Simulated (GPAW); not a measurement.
Crystal: Sn.

```
Sn
1.0
     0.00000    3.23334    3.23334
     3.23334    0.00000    3.23334
     3.23334    3.23334    0.00000
Sn
2
Direct
  0.75000 0.75000 0.75000
  0.50000 0.50000 0.50000
```

This isn't the form of Sn at room conditions, which is tetragonal (white tin).

```yaml
Program: GPAW 26.7.0
Task: relaxation of cell and atoms
Functional: PBEsol
Potentials_or_basis: PAW data sets generated in the run's folder for this functional
Cutoff: 600 eV
Basis: pw
k_mesh: 7 × 7 × 7
Occupations: fermi-dirac, width 0.05 eV
Spin: no spin polarisation
```

At the start: pressure 1.3 GPa; volume 33.80 Å³/atom.

**Question.** How do energy, volume and symmetry change on relaxing?

**Answer.** Over 3 steps the energy falls by 3.7 meV/atom and the volume is 34.74 Å³/atom (+2.8 %); space group Fd-3m (No. 227, to 0.05 Å).

The path:
```
step  energy change (eV)  largest force (eV/Å)  pressure (GPa)  volume (Å³)
   1              0.0000                0.0000            1.27        67.61
   2             -0.0028                0.0000            1.00        68.00
   3             -0.0074                0.0000            0.04        69.47
```

Final structure:
```xyz
2
Lattice="0.0000 3.2628 3.2628 3.2628 0.0000 3.2628 3.2628 3.2628 0.0000" Properties=species:S:1:pos:R:3 pbc="T T T"
Sn    4.8942    4.8942    4.8942
Sn    3.2628    3.2628    3.2628
```

Caveat: the real-space grid changes only in steps as the cell moves.

Cost: the PBEsol cell relaxation behind this (2 atoms in its input) needed 66 s (wall time) on one thread of Arm Neoverse V1. The host was shared with other jobs, which can slow a run.
